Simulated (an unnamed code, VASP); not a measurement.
# SnPt: VASP beside the unnamed code, part 2 of 2

Wanted: the spread between two codes on one cell, functional and k mesh. The two relaxations start from unlike cells of this crystal (the structure described is the unnamed code's start), so only their ends are compared.

VASP 6.6.1 and the unnamed code.

So far: Set-up; the unnamed code: relaxation of cell and atoms, BLYP; VASP: relaxation of cell and atoms, BLYP.

## 3. VASP: relaxation of cell and atoms, BLYP (continued)

Level of this step: BLYP; plane waves and PAW (Sn_d, Pt) (VASP).

Numbers of over 12 decimals in the logs are rounded to 6 here.

OUTCAR, selected parts (step 3):

```text
ion  position               nearest neighbor table
   1  0.333  0.667  0.250-   3 2.85   4 2.85   3 2.85   4 2.85   3 2.85   4 2.85   2 3.75   2 3.75
                             2 3.75   2 3.75   2 3.75   2 3.75
   2  0.667  0.333  0.750-   3 2.85   4 2.85   3 2.85   4 2.85   3 2.85   4 2.85   1 3.75   1 3.75
                             1 3.75   1 3.75   1 3.75   1 3.75
   3  1.000  1.000  0.000-   4 2.81   4 2.81   1 2.85   2 2.85   2 2.85   1 2.85   1 2.85   2 2.85

  LATTYP: Found a hexagonal cell.
 ALAT       =     4.2843831430
 C/A-ratio  =     1.3140090023

 Subroutine GETGRP returns: Found 24 space group operations
 (whereof 12 operations were pure point group operations)

The static configuration has the point symmetry D_3d.
 The point group associated with its full space group is D_6h.

 Found     95 irreducible k-points:

   k-points           NKPTS =     95   k-points in BZ     NKDIM =     95   number of bands    NBANDS=     30

   dimension x,y,z NGX =    32 NGY =   32 NGZ =   42
   dimension x,y,z NGXF=    64 NGYF=   64 NGZF=   84

   ENCUT  =  500.0 eV  36.75 Ry    6.06 a.u.   7.81  7.81 10.26*2*pi/ulx,y,z

   NELECT =      48.0000    total number of electrons

 k-points in reciprocal lattice and weights: Automatic mesh
   0.00000000  0.00000000  0.00000000       0.001
   0.08333333 -0.00000000  0.00000000       0.005
   0.16666667 -0.00000000  0.00000000       0.005
   0.25000000 -0.00000000  0.00000000       0.005
   0.33333333  0.00000000  0.00000000       0.005
   0.41666667  0.00000000  0.00000000       0.005
   0.50000000 -0.00000000  0.00000000       0.003
   0.08333333  0.08333333  0.00000000       0.005
   0.16666667  0.08333333  0.00000000       0.010
[...]
0.33333333  0.25000000  0.50000000       0.010
   0.33333333  0.33333333  0.50000000       0.002

 average (electrostatic) potential at core
       1 -98.5808       2 -98.5808       3 -65.5795       4 -65.5795

 E-fermi :   8.7765

 k-point     1 :       0.0000    0.0000    0.0000
  band No.  band energies     occupation
    ...
     18       5.1972      2.00000
     19       5.9645      2.00000
     20       5.9645      2.00000
     21       7.0714      2.00000
     22       7.0714      2.00000
     23       9.8113      0.00000
     24      10.4405      0.00000
     25      10.4405      0.00000
     26      12.6278      0.00000
     27      13.0866      0.00000
    ...

 k-point     2 :       0.0833   -0.0000    0.0000
  band No.  band energies     occupation
    ...
     18       5.1988      2.00000
     19       5.9144      2.00000
     20       5.9853      2.00000
     21       7.0616      2.00000
     22       7.0720      2.00000
     23       9.6973      0.00000
     24       9.7760      0.00000
     25      10.2327      0.00000
     26      12.2001      0.00000
     27      13.1159      0.00000
    ...

 k-point     3 :       0.1667   -0.0000    0.0000
  band No.  band energies     occupation
    ...
     19       5.7881      2.00000
     20       6.0433      2.00000
     21       7.0370      2.00000
     22       7.0739      2.00000
     23       8.4242      2.00000
     24       9.6560      0.00000
     25       9.7081      0.00000
     26      11.5687      0.00000
     27      13.0228      0.00000
     28      13.6286      0.00000
    ...

  Total       -0.0044594     -0.0044594     -0.0017008     -0.0000000     -0.0000000      0.0000000
  in kB       -0.0798818     -0.0798818     -0.0304659     -0.0000000     -0.0000000      0.0000000
  external PRESSURE =      -0.0634098 kB  Pullay stress =       0.0000000 kB

  energy-cutoff  :      500.00
  volume of cell :       89.44
      direct lattice vectors                 reciprocal lattice vectors
     4.283596952  0.000000000  0.000000000     0.233448667  0.134781634  0.000000000
    -2.141798476  3.709704244 -0.000000000     0.000000000  0.269563268  0.000000000
     0.000000000 -0.000000000  5.628492679     0.000000000  0.000000000  0.177667460

 POSITION                                       TOTAL-FORCE (eV/Angst)
 -----------------------------------------------------------------------------------
     -0.00000      2.47314      1.40712        -0.000000     -0.000000      0.000000
      2.14180      1.23657      4.22137         0.000000      0.000000     -0.000000
      2.14180      3.70970     -0.00000        -0.000000      0.000000      0.000000
      2.14180      3.70970      2.81425         0.000000     -0.000000      0.000000
 -----------------------------------------------------------------------------------
    total drift:                                0.000440      0.000762     -0.000000

  FREE ENERGIE OF THE ION-ELECTRON SYSTEM (eV)
  ---------------------------------------------------
  free  energy   TOTEN  =       -18.4670003253 eV

  energy  without entropy=      -18.4577220079  energy(sigma->0) =      -18.46236117

 reached required accuracy - stopping structural energy minimisation

 total charge
# of ion       s       p       d       tot
------------------------------------------
    1        1.165   1.007  10.028  12.201
    2        1.165   1.007  10.028  12.201
    3        0.667   0.456   8.169   9.292
    4        0.667   0.456   8.169   9.292
--------------------------------------------------
tot          3.665   2.925  36.395  42.985

[... 3 further parts left out ...]
```

CONTCAR:

```
SnPt
   1.00000000000000
     4.2835969522873851    0.0000000000000000    0.0000000000000000
    -2.1417984761436926    3.7097042442151023   -0.0000000000000000
     0.0000000000000000   -0.0000000000000000    5.6284926794353751
  Sn              Pt
     2     2
Direct
     0.3333331924999996    0.6666665258999984    0.2500000000000000
     0.6666665258999984    0.3333331924999996    0.7500000000000000
     0.9999998592000026    0.9999998592000026    0.0000000000000000
     0.9999998592000026    0.9999998592000026    0.5000000000000000
```

The run keeps the 24 symmetry operations of its start, so it cannot find a distortion of lower symmetry.

## 4. Differences

Known differences besides the potentials themselves: the data sets hold 64 valence electrons in the unnamed code (on its default PAW (the set named soft_2) files) and 48 in VASP; the cutoff is 420 eV in the unnamed code and 500 eV in VASP; the unnamed code makes its cores anew for this functional, VASP keeps those of its PBE data sets; VASP's log shows a relativistic correction to its local exchange, the unnamed code's none; the unnamed code adds a Pulay correction to the stress that steers its cell, VASP none. Total energies have different zeros and are not compared.

Compared:

```
                                         quantity  unnamed  VASP  difference
                                      volume (Å³)   89.14  89.44     -0.33 %
edge a after relaxation, in the typed setting (Å)   4.280  4.284     -0.09 %
edge c after relaxation, in the typed setting (Å)   5.620  5.628     -0.15 %
```

## 5. What came out

| Item | Value |
| --- | --- |
| difference in volume (relaxation of cell and atoms, BLYP) | -0.33 % |

In words: The difference in volume is -0.33 % (relaxation of cell and atoms, BLYP), within the 1.2 % picked in this series as the mark of a large difference, as far as the stopping tolerances let one tell. The data sets hold unlike numbers of valence electrons (64 in the unnamed code and 48 in VASP), so part of the differences may come from the potentials. How closely two codes agree says nothing of how well the functional describes the real material.

Run times and hardware (cell relaxation, BLYP, SnPt, 4 atoms, k-mesh 12×12×8), on shared hosts:

| program | cutoff | hardware | wall time |
| --- | --- | --- | --- |
| VASP | 500 eV | 2 MPI ranks of Intel Xeon Platinum 8375C at 2.90GHz (Ice Lake) | not given |
| unnamed code | 420 eV | 4 threads of Arm Neoverse V1 | 23 s |

[Lines on the potential files, build, host, timing and source positions are cut from VASP's logs without a mark.]

[Logs are printed without paths, hosts, clocks, repeated set-up lines and the standing remarks that a program may print on its own settings, such as how far it seeks lower states.]

[Hosts, paths, dates, database ids (printed as entryN), source tags and the programs' standing remarks are cut or masked in the printed files.]

[VASP runs that did not converge can be left out without a line of their own.]
